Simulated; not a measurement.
A relaxed cell of InGaAs₂ is given with its symmetry left out. It was relaxed at this level from a Materials Project cell.

Theory: DFT PBE, scalar-relativistic, plane waves, PAW. Cutoff 420 eV, Γ-centred mesh, Gaussian smearing, no spin polarisation.

```xyz
4
Lattice="2.1103 1.2184 6.9136 -2.1103 1.2184 6.9136 0.0000 -2.4367 6.9136" Properties=species:S:1:pos:R:3 pbc="T T T"
In    0.0000    0.0000   12.9527
Ga    0.0000    0.0000    2.5896
As    0.0000    0.0000    0.1065
As    0.0000    0.0000   10.2773
```

Formation energies are uncorrected and refer to the elements' standard structures at the same level.

Task: Find its symmetry and describe it.

Result: R3m (No. 160), with In and Ga ordered on zinc blende sites. Conventional cell: a = 4.221 Å, c = 20.741 Å. In is surrounded by 4 As at 2.63–2.68 Å; around Ga lie 4 As at 2.48–2.56 Å; around As on its first site lie 1 Ga at 2.48 Å and 3 In at 2.63 Å; As on its second site is surrounded by 3 Ga at 2.56 Å and 1 In at 2.68 Å.

Task: How far does it lie from the elements in energy?

Result: −0.27 eV/atom. Whether it is stable depends on the other phases of the system, which aren't compared here.

Task: Is it a metal?

Result: There is no gap on the 12×12×12 mesh, but valence and conduction bands meet within 0.015 eV, so at this level it has a zero gap rather than a metal's Fermi surface.

The last run used a 12×12×12 mesh for its 4-atom cell and Gaussian smearing of 0.10 eV. The zero gap may come from the functional, which often closes small gaps. The reference form of As is held partly by dispersion forces, which this level lacks. Symmetry constrained the relaxation, so the result can be a saddle point.

Wall-clock times with 4 atoms in the input, where recorded: PBE single point, 14 s; PBE cell relaxation, 6.7 min. They ran on one thread of Intel Xeon Platinum 8259CL (Skylake/Cascade Lake). Launch command: `dft run input.yaml --threads 1 --pin off --max-ram 2560MiB --backend cpu --events-out ev --progress --plain --runs-dir out`. The times give a sense of scale, and aren't a controlled comparison. The hosts were shared, so the times are rough. The program was a development build.
